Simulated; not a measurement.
A surface is cut from this relaxed crystal of LiHg:

```
CELL_PARAMETERS angstrom
3.33844 0.00000 0.00000
0.00000 3.33844 0.00000
0.00000 0.00000 3.33844
ATOMIC_POSITIONS crystal
Li 0.00000 0.00000 0.00000
Hg 0.50000 0.50000 0.50000
```

Miller indices refer to the conventional cell of Pm-3m (No. 221), a = 3.338 Å, b = 3.338 Å, c = 3.338 Å, α = 90.00°, β = 90.00°, γ = 90.00°.

The (100) slab of 8 planes, 11.7 Å thick with 15 Å of vacuum as cut; outer planes Li (top) and Hg (bottom).

Theory: DFT PBE, scalar-relativistic, plane waves, PAW. Plane waves to 420 eV, a k mesh through Γ of 10×10×1 on the computed 8-atom cell and Gaussian smearing (0.10 eV); no spin polarisation. The cell repeats along c with a dipole correction in the vacuum.

Results for the relaxed slab:

```json
{
  "Surface energy (mean of both faces)": "0.60 J/m²",
  "Work function": "2.99 eV (top), 4.03 eV (bottom)",
  "Dipole of the slab along +c, per cell": "0.0644 e·Å"
}
```

Relaxation lowers the energy by 0.021 J/m² a face; the largest move is 0.150 Å.

| plane (bottom to top) | atoms | spacing to next, bulk (Å) | relaxed (Å) | change (%) |
| --- | --- | --- | --- | --- |
| 1 | Hg | 1.669 | 1.721 | +3.1 |
| 2 | Li | 1.669 | 1.717 | +2.8 |
| 3 | Hg | 1.669 | 1.667 | -0.1 |
| 4 | Li | 1.669 | 1.680 | +0.7 |
| 5 | Hg | 1.669 | 1.628 | -2.5 |
| 6 | Li | 1.669 | 1.707 | +2.3 |
| 7 | Hg | 1.669 | 1.468 | -12.0 |
| 8 | Li |  |  |  |

Slabs this thin can still miss converged surface energies by a few hundredths of a J/m² and work functions by about a tenth of an eV. The bulk's energy on two k meshes differs by as much as moves the surface energy by 0.06 J/m².

Spin-orbit coupling is left out, which matters for the bands of heavy elements.

γ = (E_slab − N·E_bulk)/2A = 0.839 eV / (2 × 11.15 Å²) = 37.6 meV/Å² = 0.60 J/m², with N = 8 atoms. The cut crosses 4 bonds a cell (neighbours within 10 % of the shortest distances), so each costs 0.21 eV on this count. The top two spacings change in opposite senses (-12.0 and +2.3 %). The faces differ by 1.05 eV because the slab carries a dipole: a dipole layer of p per area A shifts the vacuum level by e·p/(ε0·A) = 180.95 V·Å × 0.0644 e·Å / 11.15 Å² = 1.05 eV.

Wall time of the runs, where recorded: PBE cell relaxation (2 atoms), 6.7 s; PBE single point (2 runs, 2 to 8 atoms), 0.89 to 20 s each; PBE relaxation (8 atoms), 69 s. They ran on 2 threads of Arm Neoverse V1. Launch command: `dft run input.yaml --threads 2 --pin off --max-ram 5632MiB --backend cpu --events-out ev --progress --plain --runs-dir out`. This isn't a like-for-like benchmark. The hosts were shared, so the times are rough. The program was a development build.
